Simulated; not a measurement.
BaZnAsF:

```xyz
8
Lattice="4.2992 0.0000 0.0000 0.0000 4.2992 0.0000 0.0000 0.0000 9.6217" Properties=species:S:1:pos:R:3 pbc="T T T"
Ba    2.1496    0.0000    1.5829
Ba    0.0000    2.1496    8.0388
As    2.1496    0.0000    6.3177
As    0.0000    2.1496    3.3040
Zn    0.0000    0.0000    4.8108
Zn    2.1496    2.1496    4.8108
F     0.0000    0.0000    0.0000
F     2.1496    2.1496    0.0000
```

The cell is a database's computed one.

* Program: an electronic-structure code
* Task: relaxation of cell and atoms
* Functional: PBEsol
* Dispersion: D3(BJ)
* Potentials or basis: built-in PAW
* Cutoff: 420 eV (not typed: the program's choice for these potentials)
* k mesh: 6 × 6 × 3
* Occupations: fermi-dirac, width 0.05 eV
* Spin: no spin polarisation

At the start: volume 22.23 Å³/atom.

Question: How do energy, volume and symmetry change on relaxing?

Answer: It ends after 9 steps and the volume is 19.85 Å³/atom (-10.7 %); space group P4/nmm (No. 129, to 0.05 Å).

Step by step:
```
step  energy change (eV)  largest force (eV/Å)  volume (Å³)
   1              0.0000                0.2794       177.84
   2             -0.3241                0.4133       153.54
   3             -0.3841                0.0968       160.45
   4             -0.3879                0.0439       159.55
   5             -0.3888                0.0100       159.22
   6             -0.3890                0.0003       159.13
   7             -0.3775                0.0003       159.13
   8             -0.3781                0.0031       158.77
   9             -0.3777                0.0032       158.77
```

Final structure:
```
Ba As Zn F
1.0
     4.14652    0.00000    0.00000
     0.00000    4.14652    0.00000
     0.00000    0.00000    9.23415
Ba As Zn F
2 2 2 2
Cartesian
  2.0733 0.0000 1.5365
  0.0000 2.0733 7.6977
  2.0733 0.0000 6.0950
  0.0000 2.0733 3.1391
  0.0000 0.0000 4.6171
  2.0733 2.0733 4.6171
  0.0000 0.0000 0.0000
  2.0733 2.0733 0.0000
```

Caveat: the plane-wave basis is chosen anew once the cell has moved, so the energies of steps on either side of that aren't comparable; the PAW data sets come from PBE, with cores solved anew for the run's functional, which leaves a small shift of forces and pressure.

Time and hardware: the PBEsol+D3(BJ) cell relaxation behind this (8 atoms in its input) took 42 s of wall time on 4 threads of Arm Neoverse V1, with a peak memory of 0.68 GiB. Launch command: `dft run input.yaml --threads 4 --pin off --max-ram 11264MiB --backend cpu --events-out ev --progress --plain --runs-dir out`. The host was shared with other jobs. The program was a development build.
